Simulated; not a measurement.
# GdCo5 (P6/mmm): equation of state

One table from this session's results is given with a row withheld; the runs are named, their logs left out.

Computed with an electronic-structure code (DFT PBE, scalar-relativistic, plane waves, PAW, unless a step's input says otherwise).

### The system as given

The structure is hexagonal, space group P6/mmm (No. 191). Conventional cell: a = 4.938 Å, b = 4.938 Å, c = 3.951 Å, α = 90.00°, β = 90.00°, γ = 120.00°. Gd (site symmetry 6/mmm) has 18 Co at 2.85 to 3.16 Å as nearest neighbours. Co (site symmetry mmm) is surrounded by 8 Co at 2.44 to 2.47 Å. Around Co (site symmetry -6m2) lie 6 Co at 2.44 Å.

Coordinates:

```
Gd Co
1.0
     4.93816    0.00000    0.00000
    -2.46908    4.27657    0.00000
     0.00000    0.00000    3.95090
Gd Co
1 5
Direct
  0.00000 0.00000 0.00000
  0.50000 0.00000 0.50000
  0.50000 0.50000 0.50000
  0.00000 0.50000 0.50000
  0.33333 0.66667 0.00000
  0.66667 0.33333 0.00000
```

An earlier run at PBE left this cell at 13.906 Å³/atom and -0.01 GPa (10×10×10 mesh).

Volume factors to run: 0.980, 1.020, 0.960, 1.040.

Set-up of the first run:

The input, input.yaml:

```yaml
crystal:
  lattice:
    - [4.9050179264, 0.0, 0.0]
    - [-2.4525089632, 4.2478701303, 0.0]
    - [0.0, 0.0, 3.9243865855]
  atoms:
    - { symbol: Gd, position: [0.0, 0.0, 0.0], spin: 7.84 }
    - { symbol: Co, position: [0.5, 0.0, 0.5], spin: -1.76 }
    - { symbol: Co, position: [0.5, 0.5, 0.5], spin: -1.76 }
    - { symbol: Co, position: [0.0, 0.5, 0.5], spin: -1.76 }
    - { symbol: Co, position: [0.3333333333, 0.6666666667, 0.0], spin: -1.72 }
    - { symbol: Co, position: [0.6666666667, 0.3333333333, 0.0], spin: -1.72 }
basis:
  ecutwfc: 420
  ecutrho_ratio: 4
kpoints:
  mp_grid: { grid: [10, 10, 10] }
hamiltonian:
  xc: pbe
scf:
  occupations: { method: gaussian, width: 0.05 }
output:
  forces: true
  stress: true
  eigenvalues: true
  populations: true
magnetization:
  spin_polarized: true
relax:
  f_tol: 0.01
  max_steps: 40
  cell: { stress_tol: 0.1, fix: [volume] }
```

On the command line:

```sh
$ dft run input.yaml --threads 4 --pin off --max-ram 10240MiB --backend cpu --events-out ev --progress --plain --runs-dir out
```

Steps of the session up to this table: Volume × 0.980; At 1.020 of the relaxed volume; Volume × 0.960; Volume × 1.040.

One of the session's tables, all rows but one given; the rest of the session is left out.

It belongs to the step «Energy and pressure against volume». 

```
volume (Å³/atom)  energy (meV/atom)  pressure (GPa)  moment of atom 1 (μB)
          13.350              10.54            6.37                   7.10
          13.628               2.51            3.00                   7.11
          13.906               0.00           -0.01                   7.12
          14.184                  ?               ?                      ?
          14.462               9.38           -5.20                   7.14
```

Q: Estimate the row for volume (Å³/atom) = 14.184 from the others.

Worked estimate for «energy (meV/atom)». A straight line through the neighbours (13.906, 0.00) and (14.462, 9.38) gives 0.00 + (9.38 − 0.00) × (14.184 − 13.906) / (14.462 − 13.906) = 4.69; a parabola fitted to 3 rows on both sides gives 2.29.

**Answer.** energy (meV/atom): 2.45; pressure (GPa): -2.73; moment of atom 1 (μB): 7.13. In «energy (meV/atom)» the line misses by +2.24 and the parabola by -0.16.

Caveats from the session: Warnings in the runs' records: given moment on shells.

Timing: 5 of the runs behind this (inputs of 6 atoms) took 2.8 to 3.2 min of wall time each (median 3.1 min), on 4 threads of Arm Neoverse N1. The hosts were shared, and the program was a development build.
